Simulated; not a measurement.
# Al2O3 (R-3): notebook

Aim: see how the results for Al2O3 move with the level of theory and the settings. Levels: PBEsol, RPBE, revPBE, BLYP, r2SCAN. Tasks: band structure.

All numbers are computed with an electronic-structure code; they aren't measurements. Logs are shortened: lines on timing, memory, paths and dates and some standing lists are left out, and cuts for length are marked.

## (1) The structure

Symmetry: R-3, No. 148, trigonal system. Conventional cell: a = 4.798 Å, b = 4.798 Å, c = 13.388 Å, α = 90.00°, β = 90.00°, γ = 120.00°. Al (site symmetry 3) has 6 O at 1.83 to 2.00 Å as nearest neighbours. Al (site symmetry -3) is surrounded by 6 O at 1.92 Å. Al (site symmetry -3) is surrounded by 6 O at 1.91 Å. O (site symmetry 1) has 4 Al at 1.83 to 2.00 Å as nearest neighbours.

Measurements of this composition are mostly on another form, of space group No. 167.

## (2) Band structure, PBEsol

input.yaml reads:

```yaml
crystal:
  lattice:
    - [2.3988000139, 1.3849478338, 4.4627087]
    - [-2.3988000139, 1.3849478338, 4.4627087]
    - [0.0, -2.7698956675, 4.4627087]
  atoms:
    - { symbol: Al, position: [0.69319815, 0.69319815, 0.69319815] }
    - { symbol: Al, position: [0.30680185, 0.30680185, 0.30680185] }
    - { symbol: Al, position: [0.5, 0.5, 0.5] }
    - { symbol: Al, position: [0.0, 0.0, 0.0] }
    - { symbol: O, position: [0.10797252, 0.39603771, 0.72036147] }
    - { symbol: O, position: [0.27963853, 0.89202748, 0.60396229] }
    - { symbol: O, position: [0.60396229, 0.27963853, 0.89202748] }
    - { symbol: O, position: [0.39603771, 0.72036147, 0.10797252] }
    - { symbol: O, position: [0.72036147, 0.10797252, 0.39603771] }
    - { symbol: O, position: [0.89202748, 0.60396229, 0.27963853] }
hamiltonian:
  xc: pbesol
  pseudopotentials: { kind: paw }
kpoints:
  mp_grid: { grid: [5, 5, 5] }
  band_path:
    path:
      - [[0.0, 0.0, 0.0], [0.5, 0.0, 0.0], [0.5, 0.2308730922, -0.2308730922]]
      - [[0.7691269078, 0.5, 0.2308730922], [0.5, 0.5, 0.5], [0.0, 0.0, 0.0], [0.3654365461, 0.0, -0.3654365461]]
      - [[0.6345634539, 0.3654365461, 0.0], [0.5, 0.5, 0.0], [0.6345634539, 0.6345634539, 0.2308730922], [0.5, 0.5, 0.5]]
      - [[0.5, 0.0, 0.0], [0.7691269078, 0.3654365461, 0.3654365461]]
    npoints: 10
scf:
  occupations: { method: fermi_dirac, width: 0.05 }
  n_extra_bands: 25
output:
  forces: true
  stress: true
  eigenvalues: true
  fatbands: true
```

Potentials or basis: built-in PAW.

The run is started by

```
$ dft run input.yaml --threads 4 --pin off --max-ram 11264MiB --backend cpu --events-out ev --progress --plain --runs-dir out
```

Log:

```text
Warning: RAYON_NUM_THREADS=4 ignored (pool sized by the plan → 4); use --threads N
scf.n_extra_bands = 25 over 24 filled bands (N_el = 48.0): the run solves 49 bands
Engine: dft, aarch64-unknown-linux-gnu
Pseudopotentials: kind: paw
Pseudopotential: Al, paw, valence charge 3, recommended cutoff 420 eV (normal), Al.paw
Pseudopotential: O, paw, valence charge 6, recommended cutoff 420 eV (normal), O.paw
Functional definition: PBEsol
  exchange = pbesol_x
  correlation = pbesol_c
Crystal: 10 atoms, lattice volume = 88.956 Å³
Basis set: ecut = 420 eV, 1725 PW (Γ), exchange–correlation on 72×72×72 points (8 copies of the dense FFT grid, shifted against one another)
Bands: 49, of which v1, the nominal top of the filled ones, is band 24 counted from 1 (23 counted from 0)
Symmetry: 6 space group operations
Space group: R-3 (ITA 148), of the structure as read, at distance tolerance 4.5e-5 Å
k-points: 23 of 125
Non-local potential: Al, projectors of the file, l = 0: 2, l = 1: 2, l = 2: 1
Non-local potential: O, projectors of the file, l = 0: 2, l = 1: 2, l = 2: 1
PAW form: soft (Blöchl's): semilocal exchange-correlation on the pseudo side does not see the compensation charge
PAW frozen core: Al, regenerated for the run's functional, and the local potential with it (the file was generated under x = pbe(κ = 0.804, μ = 0.2195149727645171), c = pbe(β = 0.06672455060314922))
PAW frozen core: O, regenerated for the run's functional, and the local potential with it (the file was generated under x = pbe(κ = 0.804, μ = 0.2195149727645171), c = pbe(β = 0.06672455060314922))
PAW one-centre angular grid: Al, 110 points (default); XC on 64 Gauss nodes
PAW one-centre angular grid: O, 110 points (default); XC on 64 Gauss nodes
Initial density: superposition of atomic densities (neutral atoms: chi_scale 0, normalization atom), corrected by the library's trained network
Initial wavefunctions: pseudopotential atomic-orbital guess
Functional: x = pbesol(κ = 0.804, μ = 0.12345679012345678), c = pbesol(β = 0.046)
SCF iter   1: F=—  HF=-5478.164687 eV  |F-HF|=—  |Δ(HF+E_count)|=         —  Δρ=1.54e-2  dr2=1.59e-1  ethr=1.77e-3  ⟨swp⟩=6.0  Hψ=5632  notcnv=0  defer=176
preconditioner: auto → Resta (q_TF=auto, 2.462 Å⁻¹)  ε∞=2.8  [insulator: Δε(μ)=5.845 eV  Ē_g=20.522 eV  σ=0.050 eV  W_gap=1.00  n_scr=20 (ndim 8)  ℏωp=27.3 eV  f_vac=0.004  D(μ)=0.00/eV (n_scr^D=0)  ε∞_Penn≈2.8]
SCF iter   2: F=—  HF=-5478.121983 eV  |F-HF|=—  |Δ(HF+E_count)|=   4.27e-2  Δρ=5.92e-3  dr2=2.73e-2  ethr=3.31e-4  ⟨swp⟩=2.2  Hψ=1508  notcnv=0  defer=432
SCF iter   3: F=—  HF=-5478.115276 eV  |F-HF|=—  |Δ(HF+E_count)|=   6.71e-3  Δρ=1.06e-3  dr2=4.62e-4  ethr=5.68e-5  ⟨swp⟩=2.0  Hψ=1258  notcnv=0  defer=432
SCF iter   4: F=—  HF=-5478.115284 eV  |F-HF|=—  |Δ(HF+E_count)|=   7.51e-6  Δρ=3.48e-4  dr2=8.68e-5  ethr=9.62e-7  ⟨swp⟩=2.0  Hψ=1180  notcnv=0  defer=432
SCF iter   5: F=—  HF=-5478.115281 eV  |F-HF|=—  |Δ(HF+E_count)|=   2.40e-6  Δρ=6.15e-5  dr2=2.14e-6  ethr=1.81e-7  ⟨swp⟩=2.0  Hψ=1108  notcnv=0  defer=432
SCF iter   6: F=-5478.115282 eV  HF=-5478.115282 eV  |F-HF|=3.43e-8  |Δ(HF+E_count)|=   9.52e-7  Δρ=9.09e-6  dr2=7.11e-8  ethr=2.08e-10  ⟨swp⟩=11.0  Hψ=7328  notcnv=0
SCF 1 converged in 6 iterations: F = -5478.115282 eV  dr2 = 7.11e-8
NSCF: frozen V_eff on 94 k-points
SCF converged after 6 iterations
Free energy (F): -5478.115282 eV
Harris-Foulkes:  -5478.115282 eV  (|F-HF|=3.43e-8)
Internal energy: -5478.115282 eV  (E = F + TS)
E sigma→0 (E₀):  -5478.115282 eV
Fermi energy:    9.924473 eV
--- Per-component energies (eV) ---
  E_band       = 28.139890
  E_kinetic    = 1179.831343
  E_local      = -2136.809423  (includes V_loc(G=0)·N_el)
  E_nonlocal   = 326.936911
  E_hartree    = 792.216271
  E_xc         = -606.261613
  E_vxc        = -693.049664  (∫ρ·V_xc dr)
  E_paw        = -2736.961921  (= ΣΔE_a)
  E_vpaw       = -233.212900  (= ΣTr[D̂ρ^β])
  E_aug_tail   = 0.015136  (compensation charges beyond the density's cutoff)
  E_ewald      = -2297.370271
  E_core_change = 0.288284  (= ΣΔE_core)
  E_smearing   = -0.000000  (= −TS)
  E_closure    = 0.000000  (closes the sum)
  Σ components = -5478.115282   (vs F -5478.115282, Δ=0.00e0)
--- Forces (eV/Å), atoms counted from 1 ---
  atom   1  Al    -0.00000000     0.00000000     0.00741785
  atom   2  Al     0.00000000    -0.00000000    -0.00741785
  atom   3  Al     0.00000000     0.00000000     0.00000000
  atom   4  Al     0.00000000     0.00000000     0.00000000
  atom   5  O      0.05415615    -0.03818251     0.13604183
  atom   6  O     -0.00598895    -0.06599185    -0.13604183
  atom   7  O      0.06014509     0.02780934    -0.13604183
  atom   8  O     -0.06014509    -0.02780934     0.13604183
  atom   9  O      0.00598895     0.06599185     0.13604183
  atom  10  O     -0.05415615     0.03818251    -0.13604183
  max |Σ_I F_I| component: 2.78e-17 eV/Å
--- Stress (GPa, compression-positive) ---
        2.765954       0.000008      -0.000000
       -0.000008       2.765954       0.000000
       -0.000000       0.000000       2.837859
  P = ⅓ Tr σ = 2.7899 GPa (27.899 kbar)
--- Band table (eV; the first three rows and the last of 23) ---
  k-point 0: bands = ["-12.2935", "-9.8678", "-9.5188", "-9.5188", "-9.5049", "-9.5049", "0.1996", "1.3258", "1.7322", "1.7322", "2.0213", "2.3418", "2.3418", "3.7786", "4.0492", "5.4723", "5.4723", "5.8775", "5.8775", "6.0917", "6.0917", "6.8265", "6.8541", "6.8541", "12.8326", "15.7497", "17.6782", "18.4529", "18.4529", "18.4748", "19.1927", "19.4931", "19.4931", "19.9813", "20.7458", "21.1502", "21.1502", "21.2796", "21.2796", "22.7416", "22.9683", "23.5736", "23.8018", "23.8018", "24.9486", "24.9486", "27.1928", "27.5164", "27.5164"]
  k-point 1: bands = ["-12.0951", "-10.0161", "-9.7469", "-9.7207", "-9.4165", "-9.3577", "0.3167", "1.0654", "1.5338", "1.7000", "2.1524", "2.8832", "2.9312", "4.2375", "4.6226", "4.9395", "5.1335", "5.6295", "5.6776", "5.8998", "5.9680", "6.4663", "6.7878", "6.8434", "13.6706", "16.3167", "16.9975", "17.7578", "18.1160", "18.4826", "19.0261", "19.2900", "19.7437", "20.2384", "20.3915", "21.0494", "21.1491", "21.3112", "21.7524", "22.2390", "22.6894", "23.2894", "23.7269", "24.2052", "24.4780", "25.2376", "26.1610", "26.6519", "27.5255"]
  k-point 2: bands = ["-11.5603", "-10.6995", "-9.8680", "-9.6923", "-9.4144", "-9.3508", "0.5103", "0.7064", "1.9014", "2.0427", "2.4280", "3.1037", "3.8799", "4.0891", "4.3475", "4.5805", "5.1272", "5.3346", "5.6617", "5.7529", "5.9786", "6.1030", "6.6522", "6.6950", "15.2390", "16.2844", "16.5379", "16.7414", "18.0760", "18.4093", "18.5828", "19.0772", "19.3597", "19.5540", "20.3267", "20.6638", "21.2510", "21.7747", "21.9874", "22.1186", "22.5556", "22.7999", "23.8070", "24.1574", "24.8506", "25.3078", "25.7875", "26.5531", "27.5238"]
  k-point 22: bands = ["-11.7169", "-10.4719", "-9.9251", "-9.7938", "-9.3768", "-9.3057", "0.8106", "1.3136", "1.9540", "2.1615", "2.8418", "2.8666", "3.3211", "3.8446", "4.2677", "4.4345", "4.8012", "5.1614", "5.5597", "5.6941", "5.7971", "5.9516", "6.4799", "6.7005", "15.4782", "15.7830", "17.2716", "17.7795", "18.2213", "18.6728", "18.7868", "19.2680", "19.6493", "19.7469", "19.9932", "21.0833", "21.2247", "21.6843", "21.7673", "22.1760", "22.7984", "22.8511", "23.1259", "23.4923", "23.9107", "24.6214", "26.7706", "26.9180", "28.2464"]
```

bands.tsv:

```text
# k_distance	band_0	band_1	band_2	band_3	band_4	band_5	band_6	band_7	band_8	band_9	band_10	band_11	band_12	band_13	band_14	band_15	band_16	band_17	band_18	band_19	band_20	band_21	band_22	band_23	band_24	band_25	band_26	band_27	band_28	band_29	band_30	band_31	band_32	band_33	band_34	band_35	band_36	band_37	band_38	band_39	band_40	band_41	band_42	band_43	band_44	band_45	band_46	band_47	band_48
[... 116 lines left out ...]
5.493025	-21.143203	-20.757267	-19.922488	-19.894869	-19.345980	-19.209455	-9.285600	-8.414921	-8.075256	-7.742305	-7.160392	-6.942230	-6.419673	-6.008573	-5.409499	-5.251381	-5.059140	-4.704397	-4.494047	-4.321747	-3.970261	-3.800828	-3.666457	-3.379592	6.328617	6.344697	6.725493	7.106021	7.277564	8.434810	8.722833	9.085247	9.472295	9.567936	10.372362	10.773542	11.142182	11.751594	11.929744	12.385941	12.710318	12.894797	13.306252	13.993797	14.576229	15.057981	16.358360	17.435856	18.049162
```

Wall time 5.2 s (4 threads of Arm Neoverse V2, shared host); peak memory 0.46 GiB.

Results:

- Free energy: -5478.1153 eV
- Pressure: 2.8 GPa
- Largest force: 0.151 eV/Å
- Band gap on the k mesh: 5.96 eV, indirect (least direct gap 5.98 eV)
- Band gap along the path: 5.95 eV, indirect (least direct gap 5.98 eV)

Forces on the atoms (eV/Å):
```
Al   0.000  0.000  0.007
Al   0.000  0.000 -0.007
Al   0.000  0.000  0.000
Al   0.000  0.000  0.000
O    0.054 -0.038  0.136
O   -0.006 -0.066 -0.136
O    0.060  0.028 -0.136
O   -0.060 -0.028  0.136
O    0.006  0.066  0.136
O   -0.054  0.038 -0.136
```

Levels at the corners of the path, in eV from the valence-band top:
| point | band 22 | band 23 | band 24 | band 25 | band 26 | band 27 |
| --- | --- | --- | --- | --- | --- | --- |
| Γ | -0.05 | -0.02 | -0.02 | 5.95 | 8.87 | 10.80 |
| L | -0.90 | -0.24 | -0.23 | 9.02 | 9.14 | 9.38 |
| B1 | -0.79 | -0.53 | -0.31 | 9.07 | 9.36 | 9.73 |
| B | -0.79 | -0.53 | -0.31 | 9.07 | 9.36 | 9.73 |
| Z | -0.82 | -0.07 | -0.07 | 8.20 | 8.23 | 10.48 |
| Γ | -0.05 | -0.02 | -0.02 | 5.95 | 8.87 | 10.80 |
| X | -0.73 | -0.45 | -0.32 | 8.83 | 9.36 | 9.63 |
| Q | -0.73 | -0.45 | -0.32 | 8.83 | 9.36 | 9.63 |
| F | -0.78 | -0.45 | -0.40 | 9.21 | 9.23 | 9.86 |
| P1 | -0.75 | -0.62 | -0.33 | 9.37 | 9.39 | 9.77 |
| Z | -0.82 | -0.07 | -0.07 | 8.20 | 8.23 | 10.48 |
| L | -0.90 | -0.24 | -0.23 | 9.02 | 9.14 | 9.38 |
| P | -0.75 | -0.62 | -0.33 | 9.37 | 9.39 | 9.77 |

Caveat: the pressure holds a Pulay correction of +0.9 GPa for the finite cutoff; the PAW data sets come from PBE, with cores solved anew for the run's functional, which leaves a small shift of forces and pressure. As with any semilocal functional, this PBEsol gap is likely too small.

## (3) Band structure, RPBE

input.yaml, as its differences from that of step 2:

```diff
@@ -17,3 +17,3 @@
 hamiltonian:
-  xc: pbesol
+  xc: rpbe
   pseudopotentials: { kind: paw }
@@ -35,2 +35,6 @@
   eigenvalues: true
-  fatbands: true
+  fatbands: false
+  write_density: true
+  write_potential: true
+  elf: true
+  volumetric_format: npy
```

Potentials or basis: built-in PAW.

The run is started by

```
$ dft run input.yaml --threads 4 --pin off --max-ram 11264MiB --backend cpu --events-out ev --progress --plain --runs-dir out
```

Wall time 3.8 s (4 threads of Arm Neoverse V2, shared host); peak memory 0.49 GiB.

Results (log left out):

```yaml
Free_energy: -5590.4770 eV
Pressure: 13.0 GPa
Largest_force: 0.363 eV/Å
Band_gap_on_the_k_mesh: 6.20 eV, indirect (least direct gap 6.21 eV)
Band_gap_along_the_path: 6.19 eV, indirect (least direct gap 6.21 eV)
```

Forces in eV/Å, atoms in the order of the input:
```
Al   0.000  0.000  0.023
Al   0.000  0.000 -0.023
Al   0.000  0.000  0.000
Al   0.000  0.000  0.000
O    0.020 -0.138  0.335
O   -0.109 -0.087 -0.335
O    0.130 -0.051 -0.335
O   -0.130  0.051  0.335
O    0.109  0.087  0.335
O   -0.020  0.138 -0.335
```

Stress tensor (GPa, compression positive):
```
13.17  0.00  0.00
 0.00 13.17  0.00
 0.00  0.00 12.77
```

Levels at the corners of the path, in eV from the valence-band top:
```tsv
point	band 22	band 23	band 24	band 25	band 26	band 27
Γ	-0.05	-0.02	-0.02	6.19	9.15	11.10
L	-0.87	-0.23	-0.23	9.30	9.44	9.64
B1	-0.77	-0.52	-0.30	9.37	9.70	10.00
B	-0.77	-0.52	-0.30	9.37	9.70	10.00
Z	-0.81	-0.07	-0.07	8.40	8.54	10.76
Γ	-0.05	-0.02	-0.02	6.19	9.15	11.10
X	-0.71	-0.44	-0.32	9.14	9.66	9.88
Q	-0.71	-0.44	-0.32	9.14	9.66	9.88
F	-0.75	-0.43	-0.40	9.52	9.54	10.10
P1	-0.74	-0.60	-0.32	9.69	9.71	10.07
Z	-0.81	-0.07	-0.07	8.40	8.54	10.76
L	-0.87	-0.23	-0.23	9.30	9.44	9.64
P	-0.74	-0.60	-0.32	9.69	9.71	10.07
```

Caveat: the pressure holds a Pulay correction of +0.7 GPa for the finite cutoff; the PAW data sets come from PBE, with cores solved anew for the run's functional, which leaves a small shift of forces and pressure. A hybrid or GW would open this gap; RPBE tends to underestimate it.

## (4) Band structure, revPBE

input.yaml, as its differences from that of step 3:

```diff
@@ -17,3 +17,3 @@
 hamiltonian:
-  xc: rpbe
+  xc: revpbe
   pseudopotentials: { kind: paw }
@@ -36,5 +36 @@
   fatbands: false
-  write_density: true
-  write_potential: true
-  elf: true
-  volumetric_format: npy
```

The run is started by

```
$ dft run input.yaml --threads 4 --pin off --max-ram 11264MiB --backend cpu --events-out ev --progress --plain --runs-dir out
```

Wall time 3.5 s (4 threads of Arm Neoverse V2, shared host); peak memory 0.46 GiB.

Results (log left out):

- Free energy: -5584.4381 eV
- Pressure: 11.8 GPa
- Largest force: 0.335 eV/Å
- Band gap on the k mesh: 6.17 eV, indirect (least direct gap 6.18 eV)
- Band gap along the path: 6.16 eV, indirect (least direct gap 6.18 eV)

Forces in eV/Å, atoms in the order of the input:
```
Al   0.000  0.000  0.030
Al   0.000  0.000 -0.030
Al   0.000  0.000  0.000
Al   0.000  0.000  0.000
O    0.022 -0.126  0.309
O   -0.098 -0.082 -0.309
O    0.120 -0.044 -0.309
O   -0.120  0.044  0.309
O    0.098  0.082  0.309
O   -0.022  0.126 -0.309
```

Stress tensor (GPa, compression positive):
```
11.94  0.00  0.00
 0.00 11.94  0.00
 0.00  0.00 11.58
```

Levels at the corners of the path, in eV from the valence-band top:
| point | band 22 | band 23 | band 24 | band 25 | band 26 | band 27 |
| --- | --- | --- | --- | --- | --- | --- |
| Γ | -0.05 | -0.02 | -0.02 | 6.16 | 9.12 | 11.06 |
| L | -0.88 | -0.23 | -0.23 | 9.27 | 9.40 | 9.61 |
| B1 | -0.77 | -0.52 | -0.30 | 9.33 | 9.66 | 9.97 |
| B | -0.77 | -0.52 | -0.30 | 9.33 | 9.66 | 9.97 |
| Z | -0.81 | -0.07 | -0.07 | 8.38 | 8.50 | 10.72 |
| Γ | -0.05 | -0.02 | -0.02 | 6.16 | 9.12 | 11.06 |
| X | -0.71 | -0.44 | -0.32 | 9.10 | 9.62 | 9.85 |
| Q | -0.71 | -0.44 | -0.32 | 9.10 | 9.62 | 9.85 |
| F | -0.76 | -0.44 | -0.40 | 9.48 | 9.50 | 10.07 |
| P1 | -0.74 | -0.60 | -0.33 | 9.65 | 9.67 | 10.03 |
| Z | -0.81 | -0.07 | -0.07 | 8.38 | 8.50 | 10.72 |
| L | -0.88 | -0.23 | -0.23 | 9.27 | 9.40 | 9.61 |
| P | -0.74 | -0.60 | -0.33 | 9.65 | 9.67 | 10.03 |

Caveat: the pressure holds a Pulay correction of +0.8 GPa for the finite cutoff; the PAW data sets come from PBE, with cores solved anew for the run's functional, which leaves a small shift of forces and pressure. Expect the measured gap to be larger: semilocal functionals such as revPBE lack the derivative discontinuity.

## (5) Band structure, BLYP

input.yaml, as its differences from that of step 4:

```diff
@@ -17,3 +17,3 @@
 hamiltonian:
-  xc: revpbe
+  xc: blyp
   pseudopotentials: { kind: paw }
@@ -36 +36,5 @@
   fatbands: false
+  write_density: true
+  write_potential: true
+  elf: true
+  volumetric_format: npy
```

The run is started by

```
$ dft run input.yaml --threads 4 --pin off --max-ram 11264MiB --backend cpu --events-out ev --progress --plain --runs-dir out
```

Run time: 3.8 s. Hardware: 4 threads of Arm Neoverse V2, shared host; peak memory 0.49 GiB.

The run converged. Its results:

* Free energy: -5594.2240 eV
* Pressure: 11.6 GPa
* Largest force: 0.230 eV/Å
* Band gap on the k mesh: 6.30 eV, indirect (least direct gap 6.32 eV)
* Band gap along the path: 6.30 eV, indirect (least direct gap 6.32 eV)

Forces on the atoms (eV/Å):
```
Al   0.000  0.000  0.195
Al   0.000  0.000 -0.195
Al   0.000  0.000  0.000
Al   0.000  0.000  0.000
O   -0.041 -0.101  0.203
O   -0.108 -0.015 -0.203
O    0.067 -0.086 -0.203
O   -0.067  0.086  0.203
O    0.108  0.015  0.203
O    0.041  0.101 -0.203
```

Stress tensor (GPa, compression positive):
```
11.89  0.00  0.00
 0.00 11.89  0.00
 0.00  0.00 11.06
```

Levels at the corners of the path, in eV from the valence-band top:
```csv
point,band 22,band 23,band 24,band 25,band 26,band 27
Γ,-0.05,-0.02,-0.02,6.30,9.28,10.98
L,-0.87,-0.22,-0.22,9.33,9.47,9.69
B1,-0.77,-0.50,-0.29,9.42,9.71,10.05
B,-0.77,-0.50,-0.29,9.42,9.71,10.05
Z,-0.80,-0.07,-0.07,8.47,8.62,10.68
Γ,-0.05,-0.02,-0.02,6.30,9.28,10.98
X,-0.70,-0.43,-0.31,9.19,9.69,9.92
Q,-0.70,-0.43,-0.31,9.19,9.69,9.92
F,-0.74,-0.43,-0.39,9.54,9.56,10.17
P1,-0.73,-0.59,-0.32,9.70,9.73,10.10
Z,-0.80,-0.07,-0.07,8.47,8.62,10.68
L,-0.87,-0.22,-0.22,9.33,9.47,9.69
P,-0.73,-0.59,-0.32,9.70,9.73,10.10
```

Caveat: the pressure holds a Pulay correction of +1.0 GPa for the finite cutoff; the PAW data sets come from PBE, with cores solved anew for the run's functional, which leaves a small shift of forces and pressure.

[end of part 1 of 2]
